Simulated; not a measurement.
Rough cost of magnetic runs on TlCrTe₂ (P-3m1), 2 threads of Arm Neoverse V2, on a shared host.

```
Cr Tl Te
1.0
     4.10983    0.00000    0.00000
    -2.05492    3.55922    0.00000
     0.00000    0.00000    7.94888
Cr Tl Te
1 1 2
Direct
  0.00000 0.00000 0.50000
  0.00000 0.00000 0.00000
  0.66667 0.33333 0.68330
  0.33333 0.66667 0.31670
```

```json
{"run": "LAPW: U = 4 eV on Cr d", "functional, mesh": "PBE, 8×8×4", "k points solved": "35", "bands": "60", "iterations": "32", "wall time (s)": "730", "peak memory (GiB)": "3.3"}
{"run": "PAW: U = 4 eV on Cr d", "functional, mesh": "PBE, 8×8×4", "k points solved": "35", "bands": "38", "iterations": "15", "wall time (s)": "13", "peak memory (GiB)": "0.66"}
{"run": "PAW: U = 4.9, J = 0.9 eV on Cr d", "functional, mesh": "PBE, 8×8×4", "k points solved": "35", "bands": "38", "iterations": "29", "wall time (s)": "230", "peak memory (GiB)": "1.8"}
{"run": "PAW: no U", "functional, mesh": "PBE, 8×8×4", "k points solved": "35", "bands": "38", "iterations": "14", "wall time (s)": "11", "peak memory (GiB)": "0.57"}
{"run": "PAW: U = 6 eV on Cr d", "functional, mesh": "PBE, 8×8×4", "k points solved": "35", "bands": "38", "iterations": "15", "wall time (s)": "13", "peak memory (GiB)": "0.67"}
{"run": "LAPW: U = 2 eV on Cr d", "functional, mesh": "PBE, 8×8×4", "k points solved": "35", "bands": "60", "iterations": "30", "wall time (s)": "620", "peak memory (GiB)": "3.3"}
{"run": "PAW: U = 2 eV on Cr d", "functional, mesh": "PBE, 8×8×4", "k points solved": "35", "bands": "38", "iterations": "28", "wall time (s)": "180", "peak memory (GiB)": "1.8"}
{"run": "LAPW: no U", "functional, mesh": "PBE, 8×8×4", "k points solved": "35", "bands": "60", "iterations": "16", "wall time (s)": "65", "peak memory (GiB)": "0.9"}
```

Task: Roughly how much dearer is an iteration by LAPW than by PAW among the runs with the first row's mesh and spin treatment (collinear)?

Result: About 24 times (medians of wall time over iterations; times from a shared host are rough).

Runs with the default search for lower states can spend part of their time in further cycles.
